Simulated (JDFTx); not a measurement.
CaC2:

```
Ca C
1.0
    -1.93430    1.93430    3.20211
     1.93430   -1.93430    3.20211
     1.93430    1.93430   -3.20211
Ca C
1 2
Direct
  0.00000 0.00000 0.00000
  0.40211 0.40211 0.00000
  0.59789 0.59789 0.00000
```

The cell comes from a database or a generator and needn't be the stable form of this composition.

- Program: JDFTx 1.7.0 (patched build)
- Task: single point
- Functional: PBE
- Potentials or basis: PseudoDojo-SR-PBE-0.5-standard
- Cutoff: 1116 eV
- Density cutoff: 8925 eV
- k mesh: 10 × 10 × 10
- Occupations: fermi-dirac, width 0.05 eV
- Spin: no spin polarisation

On this cell: pressure 0.9 GPa; largest force 0.497 eV/Å; band gap on the k mesh 1.34 eV, indirect (least direct gap 2.38 eV).

The same run follows on a disturbed copy (atoms moved at random, drawn with an rms of 0.05 Å):

```
Ca C
1.0
    -1.93430    1.93430    3.20211
     1.93430   -1.93430    3.20211
     1.93430    1.93430   -3.20211
Ca C
1 2
Direct
  0.00834 0.01677 0.01044
  0.40709 0.40719 0.99759
  0.60455 0.60581 0.00134
```

Task: What does the disturbed cell give?

Result: The energy moves by +0.3 meV/atom; pressure 0.6 GPa; largest force 0.316 eV/Å; band gap on the k mesh 1.34 eV, indirect (least direct gap 2.37 eV).

Forces in eV/Å, atoms in the order of the input:
```
Ca  -0.099 -0.017 -0.027
C    0.066  0.017 -0.287
C    0.033  0.000  0.315
```

Stress tensor (GPa, compression positive):
```
0.61 0.02 0.09
0.02 0.63 0.05
0.09 0.05 0.71
```

Caveats: the empty levels aren't tightly converged.

A k mesh can miss the band edges.

Run times: of two timed runs behind this (PBE single point; inputs of 3 atoms), the shorter took 9.4 min of wall time and the longer 46 min, on one thread of Arm Neoverse V2. Launch command: `jdftx -c 1 -i CaC2.in -o CaC2.out`. The hosts were shared with other jobs.
